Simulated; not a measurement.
A plane-wave DFT run (scalar-relativistic PAW potentials unless the input names others): input and command.

```yaml
crystal:
  lattice:
    - [1.6743429154, 0.9666823329, 5.8706085435]
    - [-1.6743429154, 0.9666823329, 5.8706085435]
    - [0.0, -1.9333646658, 5.8706085435]
  atoms:
    - { symbol: Sr, position: [0.0, 0.0, 0.0] }
    - { symbol: Zr, position: [0.5, 0.5, 0.5] }
    - { symbol: "N", position: [0.766055558, 0.766055558, 0.766055558] }
    - { symbol: "N", position: [0.233944442, 0.233944442, 0.233944442] }
basis:
  ecutwfc: 420
kpoints:
  mp_grid: { grid: [12, 12, 12] }
hamiltonian:
  xc: pbe
scf:
  occupations: { method: gaussian, width: 0.01 }
  max_iter: 75
output:
  forces: true
  eigenvalues: true
  stress: true
total_charge: -4
```

```bash
dft run input.yaml --threads 1 --pin off --max-ram 2560MiB --backend cpu --events-out ev --progress --plain --runs-dir out
```

Abridged log:
```
Pseudopotentials: kind: paw
Pseudopotential: Sr, paw, valence charge 10, recommended cutoff 420 eV (normal)
Pseudopotential: Zr, paw, valence charge 12, recommended cutoff 420 eV (normal)
Pseudopotential: N, paw, valence charge 5, recommended cutoff 420 eV (normal)
Functional definition: PBE
Crystal: 4 atoms, lattice volume = 57.012 Å³
Basis set: ecut = 420 eV, 1117 PW (Γ), FFT grids on a1−a3, a2−a3, a3, exchange–correlation on 48×48×90 points (8 copies of the dense FFT grid, shifted against one another)
Bands: 22, of which v1, the nominal top of the filled ones, is band 18 counted from 1 (17 counted from 0)
Symmetry: 12 space group operations
Space group: R-3m (ITA 166), of the structure as read, at distance tolerance 3.8e-5 Å
k-points: 189 of 1728
Initial density: superposition of atomic densities (neutral atoms scaled as one to the charged cell's electrons: chi_scale 0, normalization atom), corrected by the library's trained network
Initial wavefunctions: pseudopotential atomic-orbital guess
Functional: x = pbe(κ = 0.804, μ = 0.21951497), c = pbe(β = 0.06672455)
SCF iter   1: F=—  HF=-8454.784609 eV  |F-HF|=—  |Δ(HF+E_count)|=         —  Δρ=2.03e-1  dr2=6.19e1  ethr=1.77e-3  ⟨swp⟩=8.6  Hψ=26222  notcnv=0
SCF iter   2: F=—  HF=-8454.270589 eV  |F-HF|=—  |Δ(HF+E_count)|=   5.14e-1  Δρ=1.43e-1  dr2=6.94e1  ethr=1.77e-3  ⟨swp⟩=6.5  Hψ=15150  notcnv=0  defer=36
SCF iter   3: F=—  HF=-8442.134449 eV  |F-HF|=—  |Δ(HF+E_count)|=    1.21e1  Δρ=4.46e-2  dr2=1.32e0  ethr=1.77e-3  ⟨swp⟩=4.4  Hψ=12714  notcnv=0  defer=4
SCF iter   4: F=—  HF=-8441.757285 eV  |F-HF|=—  |Δ(HF+E_count)|=   3.77e-1  Δρ=1.63e-2  dr2=3.34e-1  ethr=1.77e-3  ⟨swp⟩=3.1  Hψ=10485  notcnv=0  defer=41
SCF iter   5: F=—  HF=-8441.682586 eV  |F-HF|=—  |Δ(HF+E_count)|=   7.47e-2  Δρ=6.81e-3  dr2=4.64e-2  ethr=9.29e-4  ⟨swp⟩=3.1  Hψ=6698  notcnv=0  defer=41
SCF iter   6: F=—  HF=-8441.677886 eV  |F-HF|=—  |Δ(HF+E_count)|=   4.70e-3  Δρ=2.22e-3  dr2=8.75e-3  ethr=1.29e-4  ⟨swp⟩=3.0  Hψ=8820  notcnv=0  defer=40
SCF iter   7: F=—  HF=-8441.676898 eV  |F-HF|=—  |Δ(HF+E_count)|=   9.87e-4  Δρ=6.36e-4  dr2=5.91e-4  ethr=2.43e-5  ⟨swp⟩=2.3  Hψ=5045  notcnv=0  defer=40
SCF iter   8: F=—  HF=-8441.676838 eV  |F-HF|=—  |Δ(HF+E_count)|=   6.03e-5  Δρ=2.09e-4  dr2=2.67e-5  ethr=1.64e-6  ⟨swp⟩=2.1  Hψ=5107  notcnv=0  defer=40
SCF iter   9: F=—  HF=-8441.676831 eV  |F-HF|=—  |Δ(HF+E_count)|=   6.87e-6  Δρ=6.01e-5  dr2=3.04e-6  ethr=7.43e-8  ⟨swp⟩=3.0  Hψ=7557  notcnv=0  defer=40
SCF iter  10: F=-8441.676830 eV  HF=-8441.676830 eV  |F-HF|=7.13e-8  |Δ(HF+E_count)|=   6.82e-7  Δρ=6.55e-6  dr2=7.90e-8  ethr=2.78e-10  ⟨swp⟩=7.0  Hψ=26170  notcnv=0
SCF 1 converged in 10 iterations: F = -8441.676830 eV  dr2 = 7.90e-8
SCF converged after 10 iterations
Free energy (F): -8441.676830 eV
Harris-Foulkes:  -8441.676830 eV  (|F-HF|=7.13e-8)
Internal energy: -8441.676756 eV  (E = F + TS)
E sigma→0 (E₀):  -8441.676793 eV
Entropy (-TS):   -0.000074 eV (-0.018 meV/atom)
Fermi energy:    15.983663 eV
--- Forces (eV/Å), atoms counted from 1 ---
  atom   1  Sr     0.00000000     0.00000000     0.00000000
  atom   2  Zr     0.00000000     0.00000000     0.00000000
  atom   3  N      0.00000000     0.00000000    -0.94867126
  atom   4  N      0.00000000     0.00000000     0.94867126
--- Stress (GPa, compression-positive) ---
      -63.469914       0.000000       0.000000
        0.000000     -63.469914       0.000000
        0.000000       0.000000     -68.838339
  P = ⅓ Tr σ = -65.2594 GPa (-652.594 kbar)
```

**Question.** What should be changed?

**Answer.** The fault is a net charge on a solid that should be neutral, 4 electrons a cell too many, offset by a uniform background, so that energy and pressure hang on that convention (total_charge: not typed → -4, the first being the value of the sound run). Setting it back cures it. The run converged all the same, with a total energy on another zero, pressure -65.26 GPa (with the neutralising background of the charged cell), largest force 0.949 eV/Å, no gap on the mesh, so convergence alone doesn't show that an input is right. A reference run on usual settings, whose relaxation ended at this geometry, converged, and the end of its own relaxation has pressure 4.93 GPa, largest force 0.000 eV/Å, gap on the mesh 0.26 eV (its cell was held, or driven to that pressure on purpose).

It took 8.2 s on 1 thread of Intel(R) Xeon(R) 6975P-C (Granite Rapids), with other jobs on the host, peak memory 0.52 GiB.